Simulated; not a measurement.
NbRu, DFT, PBEsol, all-electron LAPW, scalar-relativistic, run on 1 thread of Arm Neoverse V1 on a shared host.

The cell is COD entry 1538200, as deposited and not checked against the literature; nothing was relaxed. The listed cell was then made from it by scaling, straining or moving an atom.

Command: `dft run input.yaml --threads 1 --pin off --max-ram 3072MiB --backend cpu --events-out ev --progress --plain --runs-dir out`

```yaml
crystal:
  lattice:
    - [2.9594544892, 0.0, 0.0]
    - [0.0, 2.9594544892, 0.0]
    - [0.0, 0.0, 3.3343187245]
  atoms:
    - { symbol: Nb, position: [0.0, 0.0, 0.0] }
    - { symbol: Ru, position: [0.5, 0.5, 0.5] }
kpoints:
  mp_grid: { grid: [11, 11, 10] }
  band_path:
    path:
      - [0.0, 0.0, 0.0]
      - [0.0, 0.5, 0.0]
      - [0.5, 0.5, 0.0]
      - [0.0, 0.0, 0.0]
      - [0.0, 0.0, 0.5]
      - [0.0, 0.5, 0.5]
      - [0.5, 0.5, 0.5]
      - [0.0, 0.0, 0.5]
      - [0.0, 0.5, 0.0]
    npoints: 5
scf:
  occupations: { method: fermi_dirac, width: 0.05 }
hamiltonian:
  xc: pbesol
  pseudopotentials: { kind: all_electron, lapw: { basis_error: 0.0005 } }
output:
  forces: true
  stress: true
  eigenvalues: true
```

Task: How large is the problem that the program sets up?

Result: 126 irreducible k-points, 305 plane waves at Γ, 35 bands.

Task: Estimate the wall time and the peak memory.

Result: 57 s of wall time for 11 SCF iterations, with a peak of 0.6 GiB. Times on shared machines scatter by tens of per cent.
